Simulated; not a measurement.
Band structure of YbSn

```
CELL_PARAMETERS angstrom
3.50725 0.00000 0.00000
0.00000 3.50725 0.00000
0.00000 0.00000 4.40000
ATOMIC_POSITIONS crystal
Yb 0.50000 0.50000 0.50000
Sn 0.00000 0.00000 0.00000
```

Atom numbers follow the list: Yb1, Sn2.

The cell is COD entry 1541076, as deposited and not checked against the literature; nothing was relaxed.

Semilocal functionals without a Hubbard term describe localised f shells poorly; where the shell is localised, the real material differs.

No spin–orbit coupling, which matters for the heavy atoms here.

Theory: DFT, PBE, all-electron LAPW, scalar-relativistic.

Numerical set-up: a Γ-centred 12×12×9 k mesh, Fermi–Dirac smearing of 0.08 eV, basis error target 1 meV/atom, no spin polarisation.

Points in fractions of the reciprocal vectors of this cell: Γ (0, 0, 0), X (0, 0.5, 0), M (0.5, 0.5, 0), Z (0, 0, 0.5), R (0, 0.5, 0.5), A (0.5, 0.5, 0.5). The path joins them by straight lines in the order Γ–X–M–Γ–Z–R–A–Z–X; legs that retrace an earlier one aren't tabulated. Energies are in eV from the Fermi level.

Q: Metal or insulator at this level of theory?

A: No gap opens: metallic or semimetallic.

Q: Tabulate bands 25 to 31, counted from the lowest band of the run, along the path.

A: 
| k (1/Å) | point | band 25 | band 26 | band 27 | band 28 | band 29 | band 30 | band 31 |
| --- | --- | --- | --- | --- | --- | --- | --- | --- |
| 0.00 | Γ | -0.49 | -0.49 | -0.48 | 0.04 | 0.72 | 3.23 | 3.23 |
| 0.22 |  | -0.48 | -0.48 | -0.24 | -0.03 | 0.26 | 2.36 | 3.12 |
| 0.45 |  | -0.48 | -0.48 | -0.47 | -0.22 | 0.34 | 2.80 | 2.80 |
| 0.67 |  | -0.49 | -0.47 | -0.43 | -0.38 | 0.92 | 2.44 | 3.96 |
| 0.90 | X | -0.50 | -0.46 | -0.43 | -0.42 | 1.19 | 2.29 | 4.49 |
| 1.12 |  | -0.47 | -0.43 | -0.43 | -0.43 | 1.47 | 1.52 | 4.11 |
| 1.34 |  | -0.49 | -0.44 | -0.43 | 0.01 | 0.15 | 2.01 | 2.99 |
| 1.57 |  | -0.45 | -0.43 | -0.43 | -0.33 | 0.95 | 1.17 | 2.26 |
| 1.79 | M | -0.44 | -0.42 | -0.36 | -0.36 | 0.29 | 2.00 | 2.00 |
| 2.11 |  | -0.46 | -0.44 | -0.44 | -0.37 | 0.63 | 1.77 | 2.30 |
| 2.42 |  | -0.50 | -0.48 | -0.40 | -0.33 | -0.05 | 1.74 | 3.10 |
| 2.74 |  | -0.50 | -0.48 | -0.06 | -0.06 | 0.25 | 1.27 | 3.48 |
| 3.06 | Γ | -0.49 | -0.49 | -0.48 | 0.04 | 0.72 | 3.23 | 3.23 |
| 3.24 |  | -0.48 | -0.48 | -0.48 | 0.76 | 1.04 | 2.85 | 2.85 |
| 3.42 |  | -0.48 | -0.47 | -0.47 | 0.86 | 2.16 | 2.29 | 2.29 |
| 3.59 |  | -0.48 | -0.45 | -0.45 | 0.96 | 1.90 | 1.90 | 3.08 |
| 3.77 | Z | -0.48 | -0.44 | -0.44 | 1.01 | 1.76 | 1.76 | 3.52 |
| 4.00 |  | -0.49 | -0.45 | -0.44 | 0.84 | 1.12 | 1.97 | 3.67 |
| 4.22 |  | -0.48 | -0.47 | -0.44 | -0.32 | 1.11 | 2.56 | 4.02 |
| 4.44 |  | -0.49 | -0.45 | -0.43 | -0.42 | 0.29 | 3.49 | 3.94 |
| 4.67 | R | -0.51 | -0.50 | -0.45 | -0.42 | -0.42 | 3.70 | 4.36 |
| 4.89 |  | -0.50 | -0.49 | -0.45 | -0.42 | -0.19 | 2.89 | 3.62 |
| 5.12 |  | -0.49 | -0.48 | -0.46 | -0.43 | 0.63 | 0.90 | 3.54 |
| 5.34 |  | -0.47 | -0.47 | -0.46 | -0.44 | -0.34 | 2.49 | 3.22 |
| 5.56 | A | -0.47 | -0.47 | -0.46 | -0.44 | -0.40 | 3.15 | 3.75 |
| 5.88 |  | -0.47 | -0.47 | -0.47 | -0.43 | -0.28 | 2.25 | 3.14 |
| 6.20 |  | -0.49 | -0.47 | -0.47 | -0.36 | 0.62 | 2.09 | 2.43 |
| 6.51 |  | -0.49 | -0.45 | -0.45 | 0.66 | 1.30 | 1.43 | 3.80 |
| 6.83 | Z | -0.48 | -0.44 | -0.44 | 1.01 | 1.76 | 1.76 | 3.52 |
| 7.12 |  | -0.49 | -0.46 | -0.45 | 0.65 | 1.32 | 2.09 | 3.38 |
| 7.40 |  | -0.50 | -0.47 | -0.45 | -0.42 | 1.31 | 2.71 | 3.68 |
| 7.69 |  | -0.50 | -0.46 | -0.43 | -0.41 | 1.00 | 2.54 | 4.21 |
| 7.98 | X | -0.50 | -0.46 | -0.43 | -0.42 | 1.19 | 2.29 | 4.49 |

The run behind this (2 atoms in its input) took 27 s of wall time on one thread (processor not recorded). The program was a development build.
